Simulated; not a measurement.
# InP: a trigonal deformation path

An exercise on one series of results from a longer session: the logs are not shown, and one member is left open.

The COD entry's cell or inner coordinates are ideal or old and differ from later refinements, so a difference from it is no clean test against experiment.

Program: an electronic-structure code. Level of theory: DFT r2SCAN, scalar-relativistic, plane waves, PAW. These are calculated values, not measurements.

### The starting structure

The structure is cubic, space group F-43m (No. 216). Conventional cell: a = 5.861 Å, b = 5.861 Å, c = 5.861 Å, α = 90.00°, β = 90.00°, γ = 90.00°. Around In (site symmetry -43m) lie 4 P at 2.54 Å. P (site symmetry -43m) is surrounded by 4 In at 2.54 Å.

Structure file:

```xyz
2
Lattice="0.0000 2.9305 2.9305 2.9305 0.0000 2.9305 2.9305 2.9305 0.0000" Properties=species:S:1:pos:R:3 pbc="T T T"
In    0.0000    0.0000    0.0000
P     4.3957    4.3957    4.3957
```

No relaxation comes first: the listed cell is the starting point.

### The reference cell

The reference gives a free energy of -6371.7332 eV, pressure 1.69 GPa, largest force 0.000 eV/Å and gap on the mesh 1.16 eV. It was computed beforehand with the settings of the runs below.

Set-up of the first run:

At fixed volume and fractional coordinates, lengths along (0.577, 0.577, 0.577) are scaled against those across it; ρ is that ratio over its starting value.

Contents of input.yaml:

```yaml
crystal:
  lattice:
    - [-1.2307328789, 2.4614657578, 2.4614657578]
    - [2.4614657578, -1.2307328789, 2.4614657578]
    - [2.4614657578, 2.4614657578, -1.2307328789]
  atoms:
    - { symbol: In, position: [0.0, 0.0, 0.0] }
    - { symbol: P, position: [0.75, 0.75, 0.75] }
basis:
  ecutwfc: 500
kpoints:
  mp_grid: { grid: [10, 10, 10] }
hamiltonian:
  xc: r2scan
scf:
  occupations: { method: gaussian, width: 0.05 }
output:
  forces: true
  stress: true
  eigenvalues: true
```

Command:

```sh
$ dft run input.yaml --threads 1 --pin off --max-ram 2560MiB --backend cpu --events-out ev --progress --plain --runs-dir out
```

Steps of the session up to this table: At ρ = 0.500; ρ = 2.000; At ρ = 0.710; At ρ = 1.410; Point ρ = 0.600; Point ρ = 0.850; ρ = 1.200; ρ = 1.700; At ρ = 0.930; Point ρ = 1.080.

One table of the session follows, with a row left open; its other results are not shown here.

```
    ρ  ΔE (meV/atom)  pressure (GPa)  gap on the mesh (eV)
0.500         6871.1            79.8                  0.00
0.600         3237.7            42.7                  0.00
0.710         1264.9            19.0                  0.17
0.850          241.6             5.2                  0.77
0.930           44.3             2.3                  0.99
1.000            0.0             1.7                  1.16
1.080           43.3             2.4                  0.93
1.200              ?               ?                     ?
1.410          668.6            11.8                  0.00
1.700         1249.6            19.2                  0.00
2.000         1653.8            23.5                  0.00
```

Q: Estimate the row for ρ = 1.200 from the others.

Worked estimate for «ΔE (meV/atom)». A straight line through the neighbours (1.080, 43.3) and (1.410, 668.6) gives 43.3 + (668.6 − 43.3) × (1.200 − 1.080) / (1.410 − 1.080) = 270.7; a parabola fitted to 4 rows on both sides gives 276.3.

**Answer.** ΔE (meV/atom): 220.6; pressure (GPa): 5.1; gap on the mesh (eV): 0.20. In «ΔE (meV/atom)» the line misses by +50.1 and the parabola by +55.7.

Where the gap reads zero, the mesh chosen for the insulator is on the coarse side.

Timing: 11 of the runs behind this (r2SCAN single point; inputs of 2 atoms) took 6.5 to 28 s of wall time each (median 18 s), on one thread of Intel Xeon at 2.7 GHz. The hosts were shared, and the program was a development build.
